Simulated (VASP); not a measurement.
Wanted: the native input for a VASP 6.6.1 run.

```yaml
Task: single point
Functional: PBE
Potentials_or_basis: VASP PAW PBE potentials, release 64 (Eu, S)
Cutoff: 520 eV
k_mesh: 8 × 8 × 8
Occupations: gaussian, width 0.018 eV
Spin: collinear spin, ferromagnetic start
Starting_moments: "[7.0, 0.0] μB"
Further_INCAR_settings: ALGO = Fast; EDIFF = 1e-06
```

The structure of EuS lies in POSCAR:

```
EuS
1.0
    0.0000000000      2.9785000000      2.9785000000
    2.9785000000      0.0000000000      2.9785000000
    2.9785000000      2.9785000000      0.0000000000
Eu S
1 1
Direct
    0.0000000000      0.0000000000      0.0000000000
    0.5000000000      0.5000000000      0.5000000000
```

The input as run:

INCAR

```
SYSTEM = EuS
  ALGO = Fast
  EDIFF = 1E-6
  ENCUT = 520
  GGA = PE
  ISIF = 2
  ISMEAR = 0
  ISPIN = 2
  LASPH = .TRUE.
  LCHARG = .FALSE.
  LMAXMIX = 6
  LORBIT = 11
  LREAL = .FALSE.
  LWAVE = .FALSE.
  MAGMOM = 7 0
  NELM = 150
  PREC = Accurate
  SIGMA = 0.018000000000000002
```

KPOINTS

```
k-points
0
G
  8 8 8
  0 0 0
```

Potentials or basis: VASP PAW PBE potentials, release 64 (Eu, S).

Command:

```sh
$ cat potpaw_PBE.64/Eu/POTCAR potpaw_PBE.64/S/POTCAR > POTCAR
$ mpirun -np 1 vasp_std > vasp.out
```

Results of the run:

The pressure is -2.8 GPa, the band gap on the k mesh is none (metal or under the smearing width) and the net moment is 6.99 μB per cell. The site moments are Eu +6.59; S -0.07 μB and the valence electrons inside the program's atomic spheres are Eu 14.75; S 3.75.

Caveat: spin-orbit coupling is left out, which moves the levels of the heavy elements; a cell with one magnetic atom can't hold antiferromagnetic order, which such compounds often take; without U or exact exchange the f levels are misplaced, which can close gaps and shift moments and volumes.

It took 120 s on 1 thread of Intel(R) Xeon(R) Platinum 8559C (Emerald Rapids) (shared host), peak memory 0.25 GiB.
